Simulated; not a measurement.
# LaCuSO: the cost of one run

Program: an electronic-structure code. Level of theory: DFT, PBE, no spin polarisation, plane waves, PAW. These are calculated values, not measurements.

## 1. Geometry

It takes space group P4/nmm (No. 129, tetragonal). Conventional cell: a = 4.011 Å, b = 4.011 Å, c = 8.549 Å, α = 90.00°, β = 90.00°, γ = 90.00°. Around O (site symmetry -4m2) lie 4 La at 2.37 Å. S (site symmetry 4mm) has 4 Cu at 2.43 Å as nearest neighbours. La (site symmetry 4mm) has 4 O at 2.37 Å as nearest neighbours. Around Cu (site symmetry -4m2) lie 4 S at 2.43 Å.

Structure file:

```
CELL_PARAMETERS angstrom
4.01123 0.00000 0.00000
0.00000 4.01123 0.00000
0.00000 0.00000 8.54935
ATOMIC_POSITIONS crystal
O 0.25000 0.75000 0.00000
O 0.75000 0.25000 0.00000
S 0.25000 0.25000 0.66100
S 0.75000 0.75000 0.33900
La 0.25000 0.25000 0.14780
La 0.75000 0.75000 0.85220
Cu 0.25000 0.75000 0.50000
Cu 0.75000 0.25000 0.50000
```

It is a restart: the density comes from an earlier run on this cell.

## 2. The run

The input, input.yaml:

```yaml
crystal:
  lattice:
    - [4.011228, 0.0, 0.0]
    - [0.0, 4.011228, 0.0]
    - [0.0, 0.0, 8.549354]
  atoms:
    - { symbol: O, position: [0.25, 0.75, 0.0] }
    - { symbol: O, position: [0.75, 0.25, 0.0] }
    - { symbol: S, position: [0.25, 0.25, 0.661] }
    - { symbol: S, position: [0.75, 0.75, 0.339] }
    - { symbol: La, position: [0.25, 0.25, 0.1478] }
    - { symbol: La, position: [0.75, 0.75, 0.8522] }
    - { symbol: Cu, position: [0.25, 0.75, 0.5] }
    - { symbol: Cu, position: [0.75, 0.25, 0.5] }
  symmetry: { tolerance: 0.0003 }
kpoints:
  mp_grid: { grid: [6, 6, 3], shift: [0, 0, 0] }
  band_path:
    path:
      - [0.0, 0.0, 0.0]
      - [0.0, 0.5, 0.0]
      - [0.5, 0.5, 0.0]
      - [0.0, 0.0, 0.0]
      - [0.0, 0.0, 0.5]
      - [0.0, 0.5, 0.5]
      - [0.5, 0.5, 0.5]
      - [0.0, 0.0, 0.5]
      - [0.0, 0.5, 0.0]
      - [0.0, 0.5, 0.5]
      - [0.5, 0.5, 0.0]
    npoints: 6
magnetization:
  spin_polarized: false
scf:
  occupations: { method: fermi_dirac }
  lower_state_search: "off"
  max_iter: 200
hamiltonian:
  pseudopotentials: { kind: paw }
  xc: pbe
basis:
  ecutwfc: 420
  fft_grid_basis: typed
output:
  forces: true
  stress: true
  eigenvalues: true
  bader: true
  populations: true
  elf: true
  write_potential: true
  volumetric_format: npy
  dos:
    e_range: [-12, 8]
    de: 0.05
    projected: { site_lists: { Cu: [Cu], La: [La], O: [O], S: [S] } }
checkpoint:
  read: saved_state
```

**Question.** How long does this run take on 1 thread of an x86-64 CPU, shared host, and how much memory does it need?

About 48 s, with a peak of 0.68 GiB.
